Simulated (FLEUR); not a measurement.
The system is MnAu.

```xyz
2
Lattice="3.1887 0.0000 0.0000 0.0000 3.1887 0.0000 0.0000 0.0000 3.3099" Properties=species:S:1:pos:R:3 pbc="T T T"
Au    0.0000    0.0000    0.0000
Mn    1.5944    1.5944    1.6549
```

The cell comes from a database or a generator and needn't be the stable form of this composition.

Base run:

| Quantity | Value |
| --- | --- |
| Program | FLEUR MaX-R8.1 (later development tree) |
| Functional | SCAN |
| Potentials or basis | all-electron |
| Basis | FLAPW |
| Kmax | 4.1 1/bohr |
| k mesh | 8 × 8 × 8 |
| Occupations | fermi-dirac, width 0.05 eV |
| Spin | collinear spin, ferromagnetic start |
| Starting moments | [0.0, 4.001] μB |

Its results: band gap on the k mesh none (metal or under the smearing width); net moment 4.34 μB per cell; site moments Au +0.07; Mn +4.25 μB.

The run is repeated on the same cell with these changes: functional from SCAN to PBEsol. What comes out?

Band gap on the k mesh none (metal or under the smearing width); net moment 4.12 μB per cell; site moments Au +0.08; Mn +3.95 μB.

Caveats: the meta-GGA is that of a development version, with a GGA for the radial functions and cores and without core tails (some runs).

Wall time of the runs with 2 atoms in the input: PBEsol single point, 2.5 min; SCAN single point, 2.9 min. They ran on one thread of Arm Neoverse V2. Launch command: `inpgen -f crystal.txt -profile fastHighL; fleur_MPI`. The times give a sense of scale, and aren't a controlled comparison. The hosts were shared with other jobs, which can slow a run.
